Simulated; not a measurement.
## All-electron card of ScIn₃

```
Sc In
1.0
     4.46000    0.00000    0.00000
     0.00000    4.46000    0.00000
     0.00000    0.00000    4.46000
Sc In
1 3
Direct
  0.00000 0.00000 0.00000
  0.00000 0.50000 0.50000
  0.50000 0.00000 0.50000
  0.50000 0.50000 0.00000
```

Atoms are numbered in the order listed.

Conventional cell: a = 4.460 Å, b = 4.460 Å, c = 4.460 Å, α = 90.00°, β = 90.00°, γ = 90.00°. Around Sc (atom 1) lie 12 In at 3.15 Å. In (atom 2) is surrounded by 4 Sc at 3.15 Å and 8 In at 3.15 Å.

The cell is COD entry 1539387, as deposited and not checked against the literature; nothing was relaxed.

No spin–orbit coupling, which matters for the heavy atoms here.

Levels of theory: DFT, PBE, all-electron LAPW, scalar-relativistic; DFT, PBE, PAW with the program's default frozen-core files, scalar-relativistic.

For LAPW: a Γ-centred 8×8×8 k mesh, Fermi–Dirac smearing of 0.08 eV, basis error target 1 meV/atom, no spin polarisation. PAW takes a cutoff of 420 eV at this cell. The runs share mesh, smearing and spin set-up. Values come from LAPW unless marked.

| Quantity | Value |
| --- | --- |
| Band gap | none: bands cross the Fermi level, a metal |
| Pressure at this cell | 3.36 GPa |
| Löwdin charges (with 0.05 e of the cell spilling out of the atomic basis, so their sizes and signs hang on that basis) | Sc1 0.69, In2 -0.21 e |
| Volume per atom | 22.18 Å³ |

Q: Predict this quantity. Density of states at the Fermi level (0.2 eV bin).

A: 2.02 states/eV per cell.

Q: Predict this quantity. Bader charges (from the PAW run).

A: Sc1 +1.26, In2 -0.42 e.

Cost: of two timed runs behind this (inputs of 4 atoms), the shorter took 22 s of wall time and the longer 53 s, on one thread of Arm Neoverse V2. Launch command: `dft run input.yaml --threads 1 --pin off --max-ram 4096MiB --backend cpu --events-out ev --progress --plain --runs-dir out`. The hosts were shared, and the program was a development build.
